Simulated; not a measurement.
Single run: NaCd$_{4}$As$_{3}$

The command:

```bash
dft run input.yaml --threads 1 --pin off --max-ram 2560MiB --backend cpu --events-out ev --progress --plain --runs-dir out
```

input.yaml:

```yaml
crystal:
  lattice:
    - [2.241243, 3.881941, 0.0]
    - [-2.241243, 3.881941, 0.0]
    - [0.0, -2.58796, 11.297283]
  atoms:
    - { symbol: Na, position: [0.5, 0.5, 0.5] }
    - { symbol: Cd, position: [0.09568, 0.09568, 0.28704] }
    - { symbol: Cd, position: [0.90432, 0.90432, 0.71296] }
    - { symbol: Cd, position: [0.29908, 0.29908, 0.89724] }
    - { symbol: Cd, position: [0.70092, 0.70092, 0.10276] }
    - { symbol: As, position: [0.22053, 0.22053, 0.66159] }
    - { symbol: As, position: [0.77947, 0.77947, 0.33841] }
    - { symbol: As, position: [0.0, 0.0, 0.0] }
  symmetry: { tolerance: 0.0003 }
kpoints:
  mp_grid: { grid: [5, 4, 6], shift: [0, 0, 0] }
magnetization:
  spin_polarized: false
scf:
  occupations: { method: fermi_dirac }
  max_iter: 75
hamiltonian:
  pseudopotentials: { kind: paw }
  xc: pbe
basis:
  ecutwfc: 420
output:
  forces: true
  stress: true
  eigenvalues: true
```

Origin of the cell: a database entry, scaled a little.

The smearing width isn't typed, so it takes its default of 0.1 eV.

Output (shortened):

```
SCF iter   1: F=—  HF=-49074.237558 eV  Δρ=1.58e-3  dr2=1.47e-2  defer=83
SCF iter   2: F=—  HF=-49074.237553 eV  Δρ=1.15e-3  dr2=5.02e-3  defer=105
SCF iter   3: F=—  HF=-49074.236141 eV  Δρ=4.11e-4  dr2=8.64e-4  defer=105
SCF iter   4: F=—  HF=-49074.235953 eV  Δρ=8.57e-5  dr2=5.75e-5  defer=105
SCF iter   5: F=—  HF=-49074.236095 eV  Δρ=3.22e-5  dr2=2.46e-6  defer=105
SCF iter   6: F=—  HF=-49074.236096 eV  Δρ=8.80e-6  dr2=1.36e-7  defer=105
SCF iter   7: F=-49074.236096 eV  HF=-49074.236096 eV  Δρ=2.24e-6  dr2=6.86e-9
SCF 1 converged in 7 iterations: F = -49074.236096 eV  dr2 = 6.86e-9
SCF converged after 7 iterations
Free energy (F): -49074.236096 eV
Harris-Foulkes:  -49074.236096 eV  (|F-HF|=8.93e-9)
Internal energy: -49074.208986 eV  (E = F + TS)
E sigma→0 (E₀):  -49074.222541 eV
Entropy (-TS):   -0.027111 eV (-3.389 meV/atom)
[… 20 lines left out …]
  atom   4  Cd     0.012260     0.018120     0.149264
  atom   5  Cd    -0.012260    -0.018120    -0.149264
  atom   6  As     0.007640     0.007564    -0.260052
  atom   7  As    -0.007640    -0.007564     0.260052
  atom   8  As     0.000000     0.000000     0.000000
  max |Σ_I F_I| component: 0.00e0 eV/Å
--- Stress (GPa, compression-positive) ---
        1.676067      -0.234882      -0.021080
       -0.234882       1.995758      -0.020023
       -0.021080      -0.020023       1.381967
  P = ⅓ Tr σ = 1.6846 GPa (16.846 kbar)
```

**Question.** Why shouldn't this run be trusted?

**Answer.** It holds a mesh that breaks the symmetry: `kpoints.mp_grid.grid` typed as [5, 4, 6]. Self-consistency was reached. Its numbers aren't properties of the system.

It ran for 25 s on 1 thread of Intel(R) Xeon(R) Platinum 8488C (Sapphire Rapids), with other jobs on the host, peak memory 0.88 GiB, from the program's own first density.
